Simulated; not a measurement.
## CuBiSeO (P4/nmm) under several functionals

**The experiment to reproduce.**

“Influence of Bi substitution with rare-earth elements on the transport properties of BiCuSeO oxyselenides”, 2021, arxiv:2104.10509 reports, for a ceramic of CuBiSeO at 300 K: lattice constant a 3.9271 Å; lattice constant c 8.9278 Å.

Plane-wave DFT with scalar-relativistic PAW potentials. The same structure was relaxed (cell and atoms, symmetry kept) in separate runs at each level, and needn't be the element's or compound's ground state; U_eff on d shells: Cu 4 eV. No spin polarisation.

| level | cutoff (eV) | k mesh | V (Å³/atom) | a (Å) | c (Å) | gap (eV) | B0 (GPa) |
| --- | --- | --- | --- | --- | --- | --- | --- |
| LDA | 420 | 10×10×4 | 16.402 | 3.858 | 8.816 | 0.27 | 93 |
| PBE+D3(BJ) | 420 | 10×10×4 | 17.008 | 3.912 | 8.893 | 0.45 | – |
| r2SCAN | 500 | 10×10×4 | 17.325 | 3.916 | 9.037 | 0.56 | 84 |
| PBE | 420 | 10×10×4 | 17.791 | 3.954 | 9.105 | 0.26 | – |

Question: Where does PBE+U (420 eV, k mesh 10×10×4) fall?

Answer: V (Å³/atom) 17.876, a (Å) 3.957, c (Å) 9.131, gap (eV) 0.63, B0 (GPa) 74. Its volume is the largest of the set. The usual order of volumes, LDA < PBE, holds here (16.402, 17.791 Å³/atom). As a rule LDA overbinds; PBE's gradient term for exchange weakens bonds. Adding D3 to PBE changes the volume by -4.4 %; the term is attractive, so it pulls cells in. In ionic crystals its C6 for cations, set by coordination number and not by charge, is often too large, so it can pull in too far. The Hubbard U changes PBE's volume by 0.5 %; as a rule localising d electrons weakens their share of the bonding and swells the cell. r2SCAN lies 2.6 % under PBE in volume. B0 goes from 92.9 to 74.4 GPa as the volume grows by 9.0 %; on one curve with B' = 5.0 the volume alone, B ∝ V^(−B'), would give 60.4 GPa, and the rest of the difference is the functional's own stiffness. Each gap belongs to its own cell, so it mixes the functional's effect with that of the volume; gaps are the least found on the k mesh or on a band path.

For PBE: Against the measured lattice constant a of CuBiSeO, 3.9271 Å (300 K; ceramic; “Influence of Bi substitution with rare-earth elements on the transport properties of BiCuSeO oxyselenides”, 2021, arxiv:2104.10509), the calculated 3.954 Å is off by +0.7 %. Measured lattice constant c of CuBiSeO: 8.9278 Å (300 K; ceramic; “Influence of Bi substitution with rare-earth elements on the transport properties of BiCuSeO oxyselenides”, 2021, arxiv:2104.10509). This calculation gives 9.105 Å (+2.0 %). The calculations are for 0 K without zero-point motion.

Spin-orbit coupling is left out, which matters for the bands of heavy elements.

Cost: 23 runs of about 68 core-minutes in all, on AMD EPYC 9B45 (Zen 5), Intel Xeon 6975P-C (Granite Rapids), AMD EPYC 9R45 (Zen 5) and other processors (shared hosts).